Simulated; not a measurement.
# GaSe (R3m): notebook

One crystal, GaSe, is run at these levels: PBE; tasks: single point, relaxation of cell and atoms.

All numbers are computed with an electronic-structure code; they aren't measurements. Logs are shortened: lines on timing, memory, paths and dates and some standing lists are left out, and cuts for length are marked.

### Step 1. Starting point

Symmetry: R3m, No. 160, trigonal system. Conventional cell: a = 3.774 Å, b = 3.774 Å, c = 26.114 Å, α = 90.00°, β = 90.00°, γ = 120.00°. Around Se (site symmetry 3m) lie 3 Ga at 2.47 Å. Se (site symmetry 3m) has 3 Ga at 2.47 Å as nearest neighbours. Ga (site symmetry 3m) is surrounded by 1 Ga at 2.44 Å and 3 Se at 2.47 Å. Ga (site symmetry 3m) has 1 Ga at 2.44 Å and 3 Se at 2.47 Å as nearest neighbours.

Measurements of this composition are mostly on another form, of space group No. 187.

### Step 2. Single point, PBE

Contents of input.yaml:

```yaml
crystal:
  lattice:
    - [1.8870902652, 1.0895120726, 8.7046986292]
    - [-1.8870902652, 1.0895120726, 8.7046986292]
    - [0.0, -2.1790241452, 8.7046986292]
  atoms:
    - { symbol: Se, position: [0.57597467, 0.57597467, 0.57597467] }
    - { symbol: Se, position: [0.75767237, 0.75767237, 0.75767237] }
    - { symbol: Ga, position: [0.95353952, 0.95353952, 0.95353952] }
    - { symbol: Ga, position: [0.04681344, 0.04681344, 0.04681344] }
hamiltonian:
  xc: pbe
  pseudopotentials: { kind: paw }
kpoints:
  mp_grid: { grid: [8, 8, 8] }
scf:
  occupations: { method: gaussian, width: 0.011 }
output:
  forces: true
  stress: true
  eigenvalues: true
```

Potentials or basis: built-in PAW.

Launch:

```sh
dft run input.yaml --threads 2 --pin off --max-ram 5632MiB --backend cpu --events-out ev --progress --plain --runs-dir out
```

Output:

```text
Warning: RAYON_NUM_THREADS=2 ignored (pool sized by the plan → 2); use --threads N
basis.fft_grid_basis auto: the FFT boxes are laid along the combinations [[1, 0, -1], [0, 1, -1], [0, 0, 1]] of the cell's own vectors, 3.774, 3.774 and 8.973 Å long. The dense box has 27×27×60 points. Along the cell's own vectors, as sized, it would have 60×60×60, 4.94 times as many. Of the 6 symmetry operations that the crystal satisfies within crystal.symmetry.tolerance (time reversal apart; of a slab, those that keep its plane) the dense box along the cell's own vectors carries 6, and the one as laid loses 4 of those. basis.fft_grid_basis: typed keeps the cell's own vectors: state it where this run's energies or levels are differenced outside the engine with another run's, or held beside a run that keeps those vectors.
Engine: dft, x86_64-unknown-linux-gnu
Pseudopotentials: kind: paw
Pseudopotential: Se, paw, valence charge 16, recommended cutoff 420 eV (normal), Se.paw
Pseudopotential: Ga, paw, valence charge 13, recommended cutoff 420 eV (normal), Ga.paw
Functional definition: PBE
  parameter kappa = 0.804
  parameter beta = 0.06672455060314922
  exchange = pbe_x(kappa = kappa, mu = beta*pi^2/3)
  correlation = pbe_c(beta = beta)
Crystal: 4 atoms, lattice volume = 107.382 Å³
Basis set: ecut = 420 eV, 2111 PW (Γ), FFT grids on a1−a3, a2−a3, a3, exchange–correlation on 54×54×120 points (8 copies of the dense FFT grid, shifted against one another)
Bands: 35, of which v1, the nominal top of the filled ones, is band 29 counted from 1 (28 counted from 0)
Symmetry: 6 space group operations
Space group: R3m (ITA 160), of the structure as read, at distance tolerance 4.8e-5 Å
k-points: 65 of 512 (time reversal used)
Non-local potential: Se, projectors of the file, l = 0: 2, l = 1: 2, l = 2: 3, l = 3: 1
Non-local potential: Ga, projectors of the file, l = 0: 2, l = 1: 2, l = 2: 3, l = 3: 1
PAW form: soft (Blöchl's): semilocal exchange-correlation on the pseudo side does not see the compensation charge
PAW one-centre angular grid: Se, 590 points (default); XC on 64 Gauss nodes
PAW one-centre angular grid: Ga, 590 points (default); XC on 64 Gauss nodes
Initial density: superposition of atomic densities (neutral atoms: chi_scale 0, normalization atom), corrected by the library's trained network
Initial wavefunctions: pseudopotential atomic-orbital guess
Functional: x = pbe(κ = 0.804, μ = 0.2195149727645171), c = pbe(β = 0.06672455060314922)
SCF iter   1: F=—  HF=-18506.553480 eV  |F-HF|=—  |Δ(HF+E_count)|=         —  Δρ=1.73e-3  dr2=2.52e-3  ethr=1.77e-3  ⟨swp⟩=6.2  Hψ=8675  notcnv=0
preconditioner: auto → Resta (q_TF=auto, 2.462 Å⁻¹)  ε∞=3.3  [insulator: Δε(μ)=1.341 eV  Ē_g=14.588 eV  σ=0.011 eV  W_gap=1.00  n_scr=30 (ndim 8)  ℏωp=22.1 eV  f_vac=0.184  D(μ)=0.00/eV (n_scr^D=0)  ε∞_Penn≈3.3]
SCF iter   2: F=—  HF=-18506.551941 eV  |F-HF|=—  |Δ(HF+E_count)|=   1.54e-3  Δρ=9.87e-4  dr2=7.97e-4  ethr=4.34e-6  ⟨swp⟩=2.1  Hψ=4923  notcnv=0  defer=70
SCF iter   3: F=—  HF=-18506.551913 eV  |F-HF|=—  |Δ(HF+E_count)|=   2.84e-5  Δρ=4.11e-4  dr2=1.46e-4  ethr=1.37e-6  ⟨swp⟩=2.0  Hψ=3760  notcnv=0  defer=5
automatic band count: iteration 3 solves 34 bands in place of 35: the levels show a gap, and the empty bands left out lie too high to hold charge; the band table lists the bands solved (type scf.n_extra_bands for more)
SCF iter   4: F=—  HF=-18506.551949 eV  |F-HF|=—  |Δ(HF+E_count)|=   3.60e-5  Δρ=1.33e-4  dr2=1.24e-5  ethr=2.51e-7  ⟨swp⟩=2.0  Hψ=3692  notcnv=0  defer=5
SCF iter   5: F=—  HF=-18506.551977 eV  |F-HF|=—  |Δ(HF+E_count)|=   2.81e-5  Δρ=4.96e-5  dr2=2.83e-6  ethr=2.14e-8  ⟨swp⟩=2.0  Hψ=4090  notcnv=0  defer=5
SCF iter   6: F=—  HF=-18506.551979 eV  |F-HF|=—  |Δ(HF+E_count)|=   2.18e-6  Δρ=1.52e-5  dr2=4.06e-7  ethr=4.87e-9  ⟨swp⟩=2.0  Hψ=3440  notcnv=0  defer=5
SCF iter   7: F=-18506.551980 eV  HF=-18506.551979 eV  |F-HF|=2.99e-8  |Δ(HF+E_count)|=   4.39e-7  Δρ=3.77e-6  dr2=1.65e-8  ethr=1.72e-10  ⟨swp⟩=6.1  Hψ=10513  notcnv=0
SCF 1 converged in 7 iterations: F = -18506.551980 eV  dr2 = 1.65e-8
SCF converged after 7 iterations
Free energy (F): -18506.551980 eV
Harris-Foulkes:  -18506.551979 eV  (|F-HF|=2.99e-8)
Internal energy: -18506.551980 eV  (E = F + TS)
E sigma→0 (E₀):  -18506.551980 eV
Fermi energy:    6.563723 eV
--- Per-component energies (eV) ---
  E_band       = -993.584949
  E_kinetic    = 467.960331
  E_local      = -10436.704436  (includes V_loc(G=0)·N_el)
  E_nonlocal   = -342.370720
  E_hartree    = 5006.485816
  E_xc         = -346.378164
  E_vxc        = -311.902012  (∫ρ·V_xc dr)
  E_paw        = -7799.698861  (= ΣΔE_a)
  E_vpaw       = -383.545473  (= ΣTr[D̂ρ^β])
  E_aug_tail   = -0.001390  (compensation charges beyond the density's cutoff)
  E_ewald      = -5055.844555
  E_smearing   = -0.000000  (= −TS)
  E_closure    = -0.000000  (closes the sum)
  Σ components = -18506.551980   (vs F -18506.551980, Δ=0.00e0)
--- Forces (eV/Å), atoms counted from 1 ---
  atom   1  Se     0.00000000    -0.00000000    -0.27208594
  atom   2  Se     0.00000000    -0.00000000     0.27935572
  atom   3  Ga     0.00000000     0.00000000     0.06179045
  atom   4  Ga     0.00000000     0.00000000    -0.06906067
  max |Σ_I F_I| component: 4.40e-7 eV/Å
--- Stress (GPa, compression-positive) ---
        1.885763       0.000000       0.000000
        0.000000       1.885763      -0.000000
       -0.000000      -0.000000       1.887157
  P = ⅓ Tr σ = 1.8862 GPa (18.862 kbar)
--- Band table (eV; the first three rows and the last of 65) ---
  k-point 0: bands = ["-41.4514", "-41.4514", "-41.4486", "-41.4486", "-41.4057", "-41.4057", "-41.4032", "-41.4032", "-41.3895", "-41.3871", "-8.8894", "-8.7619", "-8.7619", "-8.7009", "-8.7009", "-8.6989", "-8.6989", "-8.5490", "-8.5423", "-8.5423", "-7.8847", "-7.6021", "-0.6451", "2.3968", "4.8698", "4.8698", "4.9794", "4.9794", "5.0049", "7.8149", "8.4390", "10.2307", "10.2307", "11.6251"]
  k-point 1: bands = ["-41.4514", "-41.4513", "-41.4486", "-41.4485", "-41.4057", "-41.4057", "-41.4033", "-41.4032", "-41.3894", "-41.3871", "-8.8919", "-8.8006", "-8.7599", "-8.7472", "-8.7020", "-8.6957", "-8.6938", "-8.5753", "-8.5434", "-8.4948", "-7.7045", "-7.4448", "-0.5608", "2.2564", "3.7278", "4.1403", "4.6181", "4.7547", "5.2482", "8.5444", "9.0157", "9.8628", "10.5120", "11.2609"]
  k-point 2: bands = ["-41.4514", "-41.4511", "-41.4486", "-41.4483", "-41.4058", "-41.4057", "-41.4033", "-41.4033", "-41.3893", "-41.3869", "-8.9170", "-8.8436", "-8.8228", "-8.7574", "-8.7089", "-8.6837", "-8.6786", "-8.5863", "-8.5461", "-8.4558", "-7.2549", "-7.0401", "-0.4974", "1.3710", "2.4074", "3.6057", "4.1138", "4.2929", "5.2116", "8.1736", "8.6359", "10.5553", "10.8971", "10.9216"]
  k-point 64: bands = ["-41.4514", "-41.4514", "-41.4486", "-41.4486", "-41.4057", "-41.4057", "-41.4032", "-41.4032", "-41.3895", "-41.3871", "-8.8892", "-8.7619", "-8.7619", "-8.7009", "-8.7009", "-8.6989", "-8.6989", "-8.5515", "-8.5423", "-8.5423", "-7.8399", "-7.6503", "-0.5063", "1.9284", "4.8476", "4.8476", "5.0034", "5.0034", "5.8935", "7.2339", "8.4308", "10.2130", "10.2131", "11.6527"]
```

Run time: 11 s. Hardware: 2 threads of Intel Xeon at 2.70GHz, shared host; peak memory 0.49 GiB.

Results:

* Free energy: -18506.5520 eV
* Pressure: 1.9 GPa
* Largest force: 0.279 eV/Å
* Band gap on the k mesh: 1.34 eV, direct

Forces in eV/Å, atoms in the order of the input:
```
Se   0.000  0.000 -0.272
Se   0.000  0.000  0.279
Ga   0.000  0.000  0.062
Ga   0.000  0.000 -0.069
```

### Step 3. Relaxation of cell and atoms, PBE

input.yaml: that of step 2 with these lines changed.

```diff
@@ -16,3 +16,3 @@
 scf:
-  occupations: { method: gaussian, width: 0.011 }
+  occupations: { method: fermi_dirac, width: 0.05 }
 output:
@@ -21 +21,9 @@
   eigenvalues: true
+  write_density: true
+  write_potential: true
+  elf: true
+  volumetric_format: npy
+relax:
+  f_tol: 0.01
+  max_steps: 40
+  cell: { stress_tol: 0.05 }
```

Potentials or basis: built-in PAW.

Launch:

```sh
dft run input.yaml --threads 2 --pin off --max-ram 5632MiB --backend cpu --events-out ev --progress --plain --runs-dir out
```

Run time: 2 min. Hardware: 2 threads of Intel Xeon at 2.70GHz, shared host; peak memory 0.55 GiB.

It converged, with:

| Quantity | Value |
| --- | --- |
| Free energy | -18506.5759 eV |
| Relaxed volume | 28.70 Å³/atom |
| Relaxed cell | a = 9.367 Å, b = 9.367 Å, c = 9.367 Å, α = 23.51°, β = 23.51°, γ = 23.51° |
| Space group after relaxing (to 0.05 Å) | R3m (No. 160) |
| Energy gained by relaxing | 6.0 meV/atom |
| Ionic steps | 8 |
| Pressure after relaxing | 0.0 GPa |
| Band gap on the k mesh | 1.36 eV, direct |

The path:
```csv
step,energy change (eV),largest force (eV/Å),volume (Å³)
1,0.0000,0.2793,107.38
2,-0.0213,0.0355,109.99
3,-0.0219,0.0174,111.27
4,-0.0222,0.0074,111.59
5,-0.0227,0.0168,112.96
6,-0.0228,0.0084,114.16
7,-0.0228,0.0007,114.79
8,-0.0239,0.0006,114.79
```

Final structure:
```
CELL_PARAMETERS angstrom
1.90788 1.10151 9.10385
-1.90788 1.10151 9.10385
0.00000 -2.20303 9.10385
ATOMIC_POSITIONS crystal
Se 0.57875 0.57875 0.57875
Se 0.75492 0.75492 0.75492
Ga 0.95497 0.95497 0.95497
Ga 0.04536 0.04536 0.04536
```

Levels at points of the mesh, in eV from the valence-band top:
```
              k point  band 27  band 28  band 29  band 30  band 31  band 32
   (0.00, 0.00, 0.00)    -0.76    -0.76    -0.64     1.84     2.57     4.43
  (0.00, 0.00, -0.50)    -1.91    -1.87    -1.53     1.92     2.11     4.22
 (0.00, -0.50, -0.50)    -1.98    -1.89    -1.46     1.83     2.18     4.07
(-0.50, -0.50, -0.50)    -0.75    -0.75     0.00     1.36     2.58     4.42
```

Caveat: the plane-wave basis is chosen anew once the cell has moved, so the energies of steps on either side of that aren't comparable.
